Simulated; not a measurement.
## NaVF3 under changes of volume

One of the cells (14.480 Å³/atom); the others are scaled copies at fixed shape and fractional positions:

```
V Na F
1.0
     4.16784    0.00000    0.00000
     0.00000    4.16784    0.00000
     0.00000    0.00000    4.16784
V Na F
1 1 3
Direct
  0.50000 0.50000 0.50000
  0.00000 0.00000 0.00000
  0.50000 0.50000 0.00000
  0.50000 0.00000 0.50000
  0.00000 0.50000 0.50000
```

The cell comes from a database or a generator and needn't be the stable form of this composition.

```yaml
Program: an electronic-structure code
Functional: PBE
Potentials_or_basis: built-in PAW
Cutoff: "420 eV (not typed: the program's choice for these potentials)"
k_mesh: 7 × 7 × 7
Occupations: fermi-dirac, width 0.05 eV
Spin: collinear spin, ferromagnetic start
Starting_moments: "[2.0, 0.0, 0.0, 0.0, 0.0] μB"
```

```tsv
volume (Å³/atom)	energy over the lowest point (meV/atom)	pressure (GPa)	moment (μB per cell)
13.611	1.84	1.8	2.97
13.901	0.00	0.2	2.97
14.190	0.81	-1.2	2.97
14.480	4.05	-2.4	2.98
14.769	9.40	-3.5	2.98
15.059	16.69	-4.5	2.99
15.349	?	?	?
```

What does the run at 15.349 Å³/atom give?

Energy over the lowest point 25.64 meV/atom; pressure -5.4 GPa; moment 2.99 μB per cell.

Worked out: A Birch-Murnaghan fit of order 3 (a polynomial in V^(-2/3)) to the other rows has its minimum at 13.95 Å³/atom with B0 = V·E''(V) = 70 GPa and B' = 4.4. It gives 25.70 meV/atom at 15.349 Å³/atom, against the run's 25.64, and -dE/dV = -5.4 GPa, against -5.4. A straight line through the other rows of the moment, of slope 0.0138 μB per Å³/atom, extrapolates to 2.99 μB, against the run's 2.99.

Energies are extrapolated to zero smearing.

Run times: 7 timed runs behind this (PBE single point; inputs of 5 atoms) took 3.8 to 4.7 s of wall time each (median 4.5 s), on 2 threads of Arm Neoverse V1. Launch command: `dft run input.yaml --threads 2 --pin off --max-ram 5120MiB --backend cpu --events-out ev --progress --plain --runs-dir out`. The hosts were shared, and the program was a development build.
